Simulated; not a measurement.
SrNi2As2:

```xyz
5
Lattice="-2.0366 2.0366 5.4956 2.0366 -2.0366 5.4956 2.0366 2.0366 -5.4956" Properties=species:S:1:pos:R:3 pbc="T T T"
Sr    0.0000    0.0000    0.0000
As    0.0000    0.0000    3.8989
As    0.0000    0.0000    7.0923
Ni    2.0366    0.0000    2.7478
Ni    0.0000    2.0366    2.7478
```

The cell is a database's computed one.

- Program: an electronic-structure code
- Task: relaxation of cell and atoms
- Functional: PBEsol
- Potentials or basis: built-in PAW
- Cutoff: 420 eV (not typed: the program's choice for these potentials)
- k mesh: 9 × 9 × 9
- Occupations: fermi-dirac, width 0.05 eV
- Spin: collinear spin, ferromagnetic start
- Starting moments: [0.0, 0.0, 0.0, 1.0, 1.0] μB

At the start: volume 18.24 Å³/atom.

How do energy, volume and symmetry change on relaxing?

It ends after 7 steps and the volume is 17.14 Å³/atom (-6.0 %); space group I4/mmm (No. 139, to 0.05 Å); moment 0.00 μB per cell.

Step by step:
| step | energy change (eV) | largest force (eV/Å) | volume (Å³) |
| --- | --- | --- | --- |
| 1 | 0.0000 | 0.0905 | 91.18 |
| 2 | -0.0440 | 0.0098 | 86.99 |
| 3 | -0.0521 | 0.0018 | 86.47 |
| 4 | -0.0619 | 0.0595 | 85.27 |
| 5 | -0.0635 | 0.0223 | 85.46 |
| 6 | -0.0648 | 0.0087 | 85.72 |
| 7 | -0.0638 | 0.0084 | 85.72 |

Final structure:
```xyz
5
Lattice="-2.0546 2.0546 5.0770 2.0546 -2.0546 5.0770 2.0546 2.0546 -5.0770" Properties=species:S:1:pos:R:3 pbc="T T T"
Sr    0.0000    0.0000    0.0000
As    0.0000    0.0000    3.6738
As    0.0000    0.0000    6.4802
Ni    2.0546    0.0000    2.5385
Ni    0.0000    2.0546    2.5385
```

Caveat: the plane-wave basis is chosen anew once the cell has moved, so the energies of steps on either side of that aren't comparable; the PAW data sets come from PBE, with cores solved anew for the run's functional, which leaves a small shift of forces and pressure; the starting moments weren't kept.

Cost: the PBEsol cell relaxation behind this (5 atoms in its input) took 3.9 min of wall time on 2 threads of Arm Neoverse V2, with a peak memory of 0.79 GiB. Command: `dft run input.yaml --threads 2 --pin off --max-ram 5632MiB --backend cpu --events-out ev --progress --plain --runs-dir out`. The host was shared, so the time is rough. The program was a development build.
